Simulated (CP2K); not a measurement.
Runs of CP2K 2026.2 on CdCl2. It takes space group R-3m (No. 166, trigonal). Conventional cell: a = 3.850 Å, b = 3.850 Å, c = 17.460 Å, α = 90.00°, β = 90.00°, γ = 120.00°. Around Cd (site symmetry -3m) lie 6 Cl at 2.66 Å. Cl (site symmetry 3m) is surrounded by 3 Cd at 2.66 Å. 

| level | potentials or basis | smearing | NGRIDS | points a segment of the path (NPOINTS) | bands added on the path | CUTOFF of the grids | gap on the mesh (eV) | pressure (GPa) | largest force (eV/Å) |
| --- | --- | --- | --- | --- | --- | --- | --- | --- | --- |
| TB-mBJ | POTENTIAL_UZH Cd GTH-PBE-q12, Cl GTH-PBE-q7; TZVP-MOLOPT-PBE-GTH basis | fermi-dirac 0.0259 eV | 5 | 8 | 2 | 675 Ry | 3.46 | - | - |
| r2SCAN | POTENTIAL_UZH Cd GTH-SCAN-q12, Cl GTH-SCAN-q7; TZVP-MOLOPT-SCAN-GTH basis | fermi-dirac 0.01 eV | 4 | 10 | 4 | 675 Ry | 3.96 | 0.1 | 0.16 |
| LDA | GTH_POTENTIALS Cd GTH-PADE-q12, Cl GTH-PADE-q7; TZVP-MOLOPT-PBE-GTH basis | fermi-dirac 0.1 eV | 4 | 6 | 6 | 450 Ry | 3.06 | -3.3 | (a) |
| PBEsol | POTENTIAL_UZH Cd GTH-PBE-q12, Cl GTH-PBE-q7; TZVP-MOLOPT-PBE-GTH basis | fermi-dirac 0.1 eV | 4 | 10 | 4 | 450 Ry | (b) | -0.9 | 0.23 |

Alike in all rows: task band structure; no spin polarisation; cell as given; k mesh 8 × 8 × 8.

Question: Fill in the values left out.

Answer: (a) 0.40; (b) 3.24.

Caveats: the cell's inner coordinates are idealised or old, which leaves forces on the atoms; the basis of atomic orbitals isn't converged, which shifts pressures, moduli and gaps; the potentials were made for another functional, which shifts forces and pressure (some runs); this is a model potential without an energy functional, so only levels have meaning (some runs).

A k mesh can miss the band edges, and the runs leave out spin-orbit coupling on Cd.

Wall time of the runs with 3 atoms in the input: LDA band structure, 29 s; PBEsol band structure, 34 s; r2SCAN band structure, 83 s; TB-mBJ band structure, 2 min. They ran on one thread of Intel Xeon 6975P-C (Granite Rapids). Launch command: `OMP_NUM_THREADS=1 cp2k.psmp -i cdcl2_bands.inp -o cdcl2_bands.out`. Each time covers all that its run computed. The hosts were shared with other jobs.
